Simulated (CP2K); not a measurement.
**TaP under changes of volume**

One of the cells (15.756 Å³/atom); the others are scaled copies at fixed shape and fractional positions:

```xyz
4
Lattice="6.1665 0.0000 0.0000 4.3737 4.3471 0.0000 -5.2701 -2.1735 2.3511" Properties=species:S:1:pos:R:3 pbc="T T T"
Ta    7.9007    3.2585    0.0000
Ta    4.8175    3.2585    1.1756
P     1.7541    0.7234    0.0000
P     4.8373    0.7234    1.1756
```

The cell is a database's computed one.

- Program: CP2K 2026.2
- Functional: PBEsol
- Potentials or basis: POTENTIAL_UZH Ta GTH-PBE-q13, P GTH-PBE-q5; TZVP-MOLOPT-PBE-GTH basis
- Density cutoff: 6123 eV
- k mesh: 11 × 11 × 11
- Occupations: fermi-dirac, width 0.05 eV
- Spin: no spin polarisation

```csv
volume (Å³/atom),energy over the lowest point (meV/atom),pressure (GPa),largest force (eV/Å)
14.811,?,?,?
15.126,6.39,5.7,0.031
15.441,0.00,0.9,0.022
15.756,2.57,-3.4,0.014
16.071,13.19,-7.3,0.007
16.386,31.05,-10.8,0.001
16.702,55.42,-13.9,0.005
```

Q: What does the run at 14.811 Å³/atom give?

A: Energy over the lowest point 22.73 meV/atom; pressure 11.0 GPa; largest force 0.041 eV/Å.

Worked out: A Birch-Murnaghan fit of order 3 (a polynomial in V^(-2/3)) to the other rows has its minimum at 15.50 Å³/atom with B0 = V·E''(V) = 220 GPa and B' = 4.4 at fixed shape and positions, which overstates the stiffness. It gives 22.82 meV/atom at 14.811 Å³/atom, against the run's 22.73, and -dE/dV = 11.1 GPa, against 11.0.

Energies are extrapolated to zero smearing.

Caveats: the potentials were made for another functional, which shifts forces and pressure; the basis of atomic orbitals isn't converged, which shifts pressures, moduli and gaps.

Timing: 7 timed runs behind this (PBEsol single point; inputs of 4 atoms) took 67 s to 1.7 min of wall time each (median 96 s), on 4 MPI ranks of Arm Neoverse V2. Launch command: `OMP_NUM_THREADS=1 mpirun -n 4 cp2k.psmp -i tap_eos.inp -o tap_eos.out`. The hosts were shared, so the times are rough.
